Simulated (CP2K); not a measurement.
The system is YN.

```
Y N
1.0
     3.74483    0.00000    0.00000
     1.87241    3.24312    0.00000
     1.87241    1.08104    3.05764
Y N
1 1
Direct
  0.00000 0.00000 0.00000
  0.25000 0.25000 0.25000
```

The cell comes from a database or a generator and needn't be the stable form of this composition.

Base run:

```yaml
Program: CP2K 2026.2
Functional: PBE
Potentials_or_basis: POTENTIAL_UZH Y GTH-PBE-q11, N GTH-PBE-q5; TZVP-MOLOPT-PBE-GTH basis
Density_cutoff: 6803 eV
k_mesh: 9 × 9 × 9
Occupations: fermi-dirac, width 0.05 eV
Spin: no spin polarisation
```

Its results: band gap on the k mesh 2.12 eV, indirect (least direct gap 2.33 eV); pressure -0.7 GPa.

Question: The run is repeated on the same cell with these changes: potentials or basis from POTENTIAL_UZH Y GTH-PBE-q11, N GTH-PBE-q5; TZVP-MOLOPT-PBE-GTH basis to POTENTIAL_UZH Y GTH-PBE-q11, N GTH-PBE-q5; ccGRB-D basis; basis sets from Y TZVP-MOLOPT-PBE-GTH-q11, N TZVP-MOLOPT-PBE-GTH-q5 to Y ccGRB-D-q11, N ccGRB-D-q5. What comes out?

Answer: Band gap on the k mesh 2.29 eV, indirect (least direct gap 2.31 eV); pressure -0.3 GPa.

Caveats: an odd mesh through Γ misses points on the zone boundary, where band edges often lie; the basis of atomic orbitals isn't converged, which shifts pressures, moduli and gaps.

Timing: of two timed runs behind this (PBE single point; inputs of 2 atoms), the shorter needed 52 s of wall time and the longer 3.1 min, on one thread of AMD EPYC 7R43 (Zen 3). Launch command: `OMP_NUM_THREADS=1 cp2k.psmp -i yn_scf.inp -o yn_scf.out`. The hosts were shared with other jobs.
